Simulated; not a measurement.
Set up this calculation, as the native input.

- Task: band structure
- Functional: PBEsol
- Potentials or basis: all-electron LAPW, scalar-relativistic
- Cutoff: 263 eV (chosen from the basis error)
- Basis error allowed: 0.001 eV/atom
- k mesh: 9 × 9 × 9
- Occupations: fermi-dirac, width 0.05 eV
- Spin: no spin polarisation

Crystal: TiRh.

```xyz
2
Lattice="3.1152 0.0000 0.0000 0.0000 3.1152 0.0000 0.0000 0.0000 3.1152" Properties=species:S:1:pos:R:3 pbc="T T T"
Rh    0.0000    0.0000    0.0000
Ti    1.5576    1.5576    1.5576
```

The cell comes from a database or a generator and needn't be the stable form of this composition.

These files were run (other wordings do the same):

input.yaml

```yaml
crystal:
  lattice:
    - [3.115202, 0.0, 0.0]
    - [0.0, 3.115202, 0.0]
    - [0.0, 0.0, 3.115202]
  atoms:
    - { symbol: Rh, position: [0.0, 0.0, 0.0] }
    - { symbol: Ti, position: [0.5, 0.5, 0.5] }
kpoints:
  mp_grid: { grid: [9, 9, 9] }
  band_path:
    path:
      - [0.0, 0.0, 0.0]
      - [0.0, 0.5, 0.0]
      - [0.5, 0.5, 0.0]
      - [0.0, 0.0, 0.0]
      - [0.5, 0.5, 0.5]
      - [0.0, 0.5, 0.0]
    npoints: 8
scf:
  occupations: { method: fermi_dirac, width: 0.05 }
hamiltonian:
  xc: pbesol
  pseudopotentials: { kind: all_electron, lapw: { basis_error: 0.001 } }
output:
  forces: true
  stress: true
  eigenvalues: true
```

Potentials or basis: all-electron LAPW, scalar-relativistic.

Launch:

```console
$ dft run input.yaml --threads 1 --pin off --max-ram 3072MiB --backend cpu --events-out ev --progress --plain --runs-dir out
```

Results of the run:

* Pressure: -8.0 GPa
* Band gap along the path: none (metal or under the smearing width)

Run time: 27 s on 1 thread of Intel(R) Xeon(R) Processor @ 2.50GHz (Skylake/Cascade Lake) (shared host), peak memory 0.33 GiB.
